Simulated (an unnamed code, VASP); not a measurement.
**Ni, level by level in two programs**

```
Ni
1.0
    -1.35547    1.35547    1.35547
     1.35547   -1.35547    1.35547
     1.35547    1.35547   -1.35547
Ni
1
Cartesian
  0.0000 0.0000 0.0000
```

This isn't the form of Ni at room conditions, which is fcc.

Single points on this cell with VASP 6.6.1 and the unnamed code. Each row is one pair of runs. Alike in all rows: spin: collinear, typed start; k mesh: 13 × 13 × 13; smearing: fermi-dirac, width 0.05 eV.

```tsv
level	VASP's potentials, cutoff	unnamed code's potentials, cutoff	gap on the k mesh at the Fermi level (eV), VASP	gap on the k mesh at the Fermi level (eV), the unnamed code	pressure (GPa), VASP	pressure (GPa), the unnamed code	net moment per atom (μB), VASP	net moment per atom (μB), the unnamed code
LDA	VASP PAW LDA potentials, release 64 (Ni), 520 eV	unnamed-code PAW, 420 eV	none	none	2.2	2.3	0.14	0.21
PBEsol	VASP PAW PBE potentials, release 64 (Ni), 520 eV	unnamed-code PAW, 420 eV	none	none	12.1	12.4	0.49	0.52
r2SCAN	VASP PAW PBE potentials, release 64 (Ni), 520 eV	unnamed-code PAW, 500 eV	none	none	15.5	15.2	0.63	0.64
```

Pressure (GPa): the two programs differ by at most 0.35; net moment per atom (μB): the two programs differ by at most 0.077.

A gap of «none» marks a metal or a gap that the smearing closes.

Caveats: the PAW data sets were made with another functional, which shifts forces and pressure a little (VASP); so large a pressure means that the cell lies far from this level's equilibrium, or that cutoff or potentials fall short (VASP); the potentials were made for another functional, which shifts forces and pressure (VASP); the PAW data sets come from PBE, with cores solved anew for the run's functional, which leaves a small shift of forces and pressure (unnamed code); the magnetic or orbital state may not be the lowest (unnamed code).

Wall times: PBEsol single point in the unnamed code, 11 s on 2 threads; r2SCAN single point in the unnamed code, 22 s on 2 threads; LDA single point in the unnamed code, 23 s on 2 threads. They ran on various AMD EPYC and Intel Xeon processors. The hosts were shared with other jobs. The unnamed code was a development build.
